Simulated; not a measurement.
The system is ZrO2.

```
Zr O
1.0
     0.00000    2.54507    2.54507
     2.54507    0.00000    2.54507
     2.54507    2.54507    0.00000
Zr O
1 2
Cartesian
  -0.0496 -0.0389 0.0803
  3.7809 3.8063 3.8271
  1.3110 1.2634 1.2095
```

The cell comes from a database or a generator and needn't be the stable form of this composition.

The cell isn't the ideal one: atoms moved at random, drawn with an rms of 0.1 Å.

* Program: an electronic-structure code
* Task: relaxation of the atoms
* Functional: RPBE
* Dispersion: D3(BJ)
* Potentials or basis: JTH PAW
* Cutoff: 1380 eV
* Density cutoff: 5520 eV
* k mesh: 7 × 7 × 7
* Occupations: methfessel-paxton, width 0.15 eV
* Spin: no spin polarisation

At the start: volume 10.99 Å³/atom.

Where does the relaxation end?

Over 4 steps the energy falls by 33.5 meV/atom; space group Fm-3m (No. 225, to 0.05 Å).

Step by step:
```csv
step,energy change (eV),largest force (eV/Å)
1,0.0000,1.4951
2,-0.0719,0.5697
3,-0.1005,0.0094
4,-0.1005,0.0096
```

Final structure:
```
Zr O
1.0
     0.00000    2.54507    2.54507
     2.54507    0.00000    2.54507
     2.54507    2.54507    0.00000
Zr O
1 2
Direct
  0.00109 0.00251 0.99084
  0.75094 0.75251 0.74139
  0.25096 0.25248 0.24146
```

Caveat: the potentials were made for another functional, which shifts forces and pressure; the thresholds are loose for stress.

Cost: the RPBE+D3(BJ) relaxation behind this (3 atoms in its input) took 48 s (wall time) on 2 threads of Arm Neoverse V2. The host was shared with other jobs. The program was a development build.
